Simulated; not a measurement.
## YbCd15Te16: frames of a relaxation, Yb_Cd, charge +0, started again with the moment and shell of the trivalent ion

Computed with a plane-wave PAW code (scalar-relativistic, PAW set soft_2): PBE+U (Yb 6 eV), collinear spin, 420 eV cutoff, k-mesh 2×2×2 shifted by half a step.

Positions in Å and forces in eV/Å; free energies count from the last frame.

```
32
Lattice="6.620 6.620 -6.620 -6.620 -6.620 -6.620 -6.620 6.620 6.620" Properties=species:S:1:pos:R:3:forces:R:3 pbc="T T T" step=1 dE=0.115eV
Yb   -3.310   -3.310   -6.620    0.000    0.000    0.000
Cd    0.035    0.035   -6.618   -0.056   -0.056    0.067
Cd    3.310    3.310   -6.620    0.000    0.000    0.000
Cd   -3.310    3.310   -6.620    0.000    0.000    0.000
Cd   -6.655   -3.312   -3.275    0.056   -0.067   -0.056
Cd   -3.308    0.035   -3.275    0.067   -0.056   -0.056
Cd   -0.035    3.312   -3.345    0.056    0.067    0.056
Cd    3.308    6.655   -3.345   -0.067   -0.056    0.056
Cd   -0.035   -0.035    0.002    0.056    0.056    0.067
Cd   -6.585    3.308   -3.345   -0.056   -0.067    0.056
Cd   -3.312    6.585   -3.275   -0.067    0.056   -0.056
Cd   -6.585   -0.035   -0.002   -0.056    0.056   -0.067
Cd   -3.310    3.310    0.000    0.000    0.000    0.000
Cd   -0.035    6.655   -0.002    0.056   -0.056   -0.067
Cd   -6.585    3.312    3.345   -0.056    0.067   -0.056
Cd   -3.308    6.585    3.275    0.067    0.056    0.056
Te   -1.612   -1.612   -4.922    0.353    0.353    0.353
Te    1.672    1.672   -4.956   -0.025   -0.025   -0.008
Te    4.948    4.948   -4.956    0.025    0.025   -0.008
Te   -1.672    4.974   -4.982    0.025   -0.008    0.025
Te   -4.948   -1.672   -1.664   -0.025    0.025    0.008
Te   -1.646    1.672   -1.638   -0.008   -0.025   -0.025
Te    1.612    5.008   -1.698   -0.353    0.353   -0.353
Te   -1.672    1.646   -8.258    0.025    0.008   -0.025
Te   -5.008   -5.008   -4.922   -0.353   -0.353    0.353
Te   -4.974    4.948   -1.638    0.008    0.025   -0.025
Te   -1.672    8.292   -1.664    0.025   -0.025    0.008
Te   -4.974    1.672    1.638    0.008   -0.025    0.025
Te   -1.646    4.948    1.638   -0.008    0.025    0.025
Te   -4.948    1.646   -4.982   -0.025    0.008    0.025
Te   -4.948    4.974    4.982   -0.025   -0.008   -0.025
Te   -8.232    1.612   -1.698    0.353   -0.353   -0.353
```

```
32
Lattice="6.620 6.620 -6.620 -6.620 -6.620 -6.620 -6.620 6.620 6.620" Properties=species:S:1:pos:R:3:forces:R:3 pbc="T T T" step=2 dE=0.094eV
Yb   -3.310   -3.310   -6.620    0.000    0.000    0.000
Cd    0.042    0.042   -6.610    0.019    0.019   -0.083
Cd    3.310    3.310   -6.620    0.000    0.000    0.000
Cd   -3.310    3.310   -6.620    0.000    0.000    0.000
Cd   -6.662   -3.320   -3.268   -0.019    0.083    0.019
Cd   -3.300    0.042   -3.268   -0.083    0.019    0.019
Cd   -0.042    3.320   -3.352   -0.019   -0.083   -0.019
Cd    3.300    6.662   -3.352    0.083    0.019   -0.019
Cd   -0.042   -0.042    0.010   -0.019   -0.019   -0.083
Cd   -6.578    3.300   -3.352    0.019    0.083   -0.019
Cd   -3.320    6.578   -3.268    0.083   -0.019    0.019
Cd   -6.578   -0.042   -0.010    0.019   -0.019    0.083
Cd   -3.310    3.310    0.000    0.000    0.000    0.000
Cd   -0.042    6.662   -0.010   -0.019    0.019    0.083
Cd   -6.578    3.320    3.352    0.019   -0.083    0.019
Cd   -3.300    6.578    3.268   -0.083   -0.019   -0.019
Te   -1.500   -1.500   -4.810   -0.269   -0.269   -0.269
Te    1.669    1.669   -4.952    0.067    0.067    0.016
Te    4.951    4.951   -4.952   -0.067   -0.067    0.016
Te   -1.669    4.978   -4.979   -0.067    0.016   -0.067
Te   -4.951   -1.669   -1.668    0.067   -0.067   -0.016
Te   -1.642    1.669   -1.641    0.016    0.067    0.067
Te    1.500    5.120   -1.810    0.269   -0.269    0.269
Te   -1.669    1.642   -8.261   -0.067   -0.016    0.067
Te   -5.120   -5.120   -4.810    0.269    0.269   -0.269
Te   -4.978    4.951   -1.641   -0.016   -0.067    0.067
Te   -1.669    8.289   -1.668   -0.067    0.067   -0.016
Te   -4.978    1.669    1.641   -0.016    0.067   -0.067
Te   -1.642    4.951    1.641    0.016   -0.067   -0.067
Te   -4.951    1.642   -4.979    0.067   -0.016   -0.067
Te   -4.951    4.978    4.979    0.067    0.016    0.067
Te   -8.120    1.500   -1.810   -0.269    0.269    0.269
```

```
32
Lattice="6.620 6.620 -6.620 -6.620 -6.620 -6.620 -6.620 6.620 6.620" Properties=species:S:1:pos:R:3:forces:R:3 pbc="T T T" step=4 dE=0.000eV
Yb   -3.310   -3.310   -6.620    0.000    0.000    0.000
Cd    0.029    0.029   -6.620    0.005    0.005   -0.011
Cd    3.310    3.310   -6.620    0.000    0.000    0.000
Cd   -3.310    3.310   -6.620    0.000    0.000    0.000
Cd   -6.649   -3.310   -3.281   -0.005    0.011    0.005
Cd   -3.310    0.029   -3.281   -0.011    0.005    0.005
Cd   -0.029    3.310   -3.339   -0.005   -0.011   -0.005
Cd    3.310    6.649   -3.339    0.011    0.005   -0.005
Cd   -0.029   -0.029    0.000   -0.005   -0.005   -0.011
Cd   -6.591    3.310   -3.339    0.005    0.011   -0.005
Cd   -3.310    6.591   -3.281    0.011   -0.005    0.005
Cd   -6.591   -0.029    0.000    0.005   -0.005    0.011
Cd   -3.310    3.310    0.000    0.000    0.000    0.000
Cd   -0.029    6.649    0.000   -0.005    0.005    0.011
Cd   -6.591    3.310    3.339    0.005   -0.011    0.005
Cd   -3.310    6.591    3.281   -0.011   -0.005   -0.005
Te   -1.561   -1.561   -4.871    0.024    0.024    0.024
Te    1.668    1.668   -4.961    0.011    0.011    0.019
Te    4.952    4.952   -4.961   -0.011   -0.011    0.019
Te   -1.668    4.969   -4.978   -0.011    0.019   -0.011
Te   -4.952   -1.668   -1.659    0.011   -0.011   -0.019
Te   -1.651    1.668   -1.642    0.019    0.011    0.011
Te    1.561    5.059   -1.749   -0.024    0.024   -0.024
Te   -1.668    1.651   -8.262   -0.011   -0.019    0.011
Te   -5.059   -5.059   -4.871   -0.024   -0.024    0.024
Te   -4.969    4.952   -1.642   -0.019   -0.011    0.011
Te   -1.668    8.288   -1.659   -0.011    0.011   -0.019
Te   -4.969    1.668    1.642   -0.019    0.011   -0.011
Te   -1.651    4.952    1.642    0.019   -0.011   -0.011
Te   -4.952    1.651   -4.978    0.011   -0.019   -0.011
Te   -4.952    4.969    4.978    0.011    0.019    0.011
Te   -8.181    1.561   -1.749    0.024   -0.024   -0.024
```

Caveats: a moment set at the start was lost; open f or d shells may hold a state above the lowest.

Timing: 5 timed runs behind this took 1.5 s to 2.7 min of wall time each (median 11 s), on 8 threads of Arm Neoverse V2. For example: PBE cell relaxation (2 atoms), 2 s; PBE phonon run, 11 s; PBE single point (32 atoms), 15 s; PBE+U relaxation (32 atoms), 2.7 min. Launch command: `dft run input.yaml --threads 8 --pin off --max-ram 16384MiB --backend cpu --events-out ev --progress --plain --runs-dir out`. Each time covers all that its run computed. The hosts were shared, and the program was a development build.
